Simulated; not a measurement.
A run of the program:

File input.yaml:

```yaml
crystal:
  lattice:
    - [0.0, 3.065, 3.065]
    - [3.065, 0.0, 3.065]
    - [3.065, 3.065, 0.0]
  atoms:
    - { symbol: Ho, position: [0.0, 0.0, 0.0], spin: 4.0 }
    - { symbol: Sb, position: [0.5, 0.5, 0.5] }
hamiltonian:
  xc: pbesol
  pseudopotentials: { kind: paw }
magnetization:
  spin_polarized: true
kpoints:
  mp_grid: { grid: [6, 6, 6] }
scf:
  occupations: { method: fermi_dirac, width: 0.05 }
phonons:
  method: dfpt
  qmesh: [2, 2, 2]
  temperatures: { t_max: 1000, t_step: 100 }
  qpath:
    path:
      - [[0.0, 0.0, 0.0], [0.5, 0.0, 0.5], [0.5, 0.25, 0.75], [0.375, 0.375, 0.75], [0.0, 0.0, 0.0], [0.5, 0.5, 0.5], [0.625, 0.25, 0.625], [0.5, 0.25, 0.75], [0.5, 0.5, 0.5], [0.375, 0.375, 0.75]]
      - [[0.625, 0.25, 0.625], [0.5, 0.0, 0.5]]
    npoints: 8
```

Potentials or basis: built-in PAW.

Run with:

```console
$ dft run input.yaml --threads 2 --pin off --max-ram 5120MiB --backend cpu --events-out ev --progress --plain --runs-dir out
```

Hardware: 2 threads of Arm Neoverse V1, with other jobs on the host.

Task: Estimate the wall time of this run.

Result: Run time: 13 min on 2 threads of Arm Neoverse V1, with other jobs on the host, peak memory 1.3 GiB. Counts: scf iterations 23, plane waves 1139, k points 68, bands 24.
